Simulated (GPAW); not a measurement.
ZnO (zincite):

```
Zn O
1.0
     3.24931    0.00000    0.00000
    -1.62465    2.81398    0.00000
     0.00000    0.00000    5.20571
Zn O
2 2
Direct
  0.66667 0.33333 0.00000
  0.33333 0.66667 0.50000
  0.33333 0.66667 0.87901
  0.66667 0.33333 0.37901
```

```yaml
Program: GPAW 26.7.0
Task: relaxation of cell and atoms
Functional: BLYP
Potentials_or_basis: PAW data sets generated in the run's folder for this functional
Cutoff: 800 eV
Basis: pw
k_mesh: 6 × 6 × 3
Occupations: fermi-dirac, width 0.05 eV
Spin: no spin polarisation
```

At the start: pressure 7.3 GPa; volume 11.90 Å³/atom.

Task: How do energy, volume and symmetry change on relaxing?

Result: Over 4 steps the energy falls by 15.0 meV/atom and the volume is 12.54 Å³/atom (+5.4 %); space group P6_3mc (No. 186, to 0.05 Å).

The path:
```
step  energy change (eV)  largest force (eV/Å)  pressure (GPa)  volume (Å³)
   1              0.0000                0.0639            7.34        47.60
   2             -0.0126                0.0454            6.45        47.88
   3             -0.0595                0.0452            0.53        50.00
   4             -0.0601                0.0435            0.09        50.18
```

Final structure:
```
CELL_PARAMETERS angstrom
3.30178 0.00000 0.00000
-1.65089 2.85942 0.00000
0.00000 0.00000 5.31458
ATOMIC_POSITIONS crystal
Zn 0.66667 0.33333 0.99884
Zn 0.33333 0.66667 0.49885
O 0.33333 0.66667 0.88017
O 0.66667 0.33333 0.38015
```

Caveat: the k mesh is coarse; the real-space grid changes only in steps as the cell moves.

Time and hardware: the BLYP cell relaxation behind this (4 atoms in its input) took 2.7 min (wall time) on one thread of Intel Xeon Platinum 8175M (Skylake/Cascade Lake). The host was shared, so the time is rough.
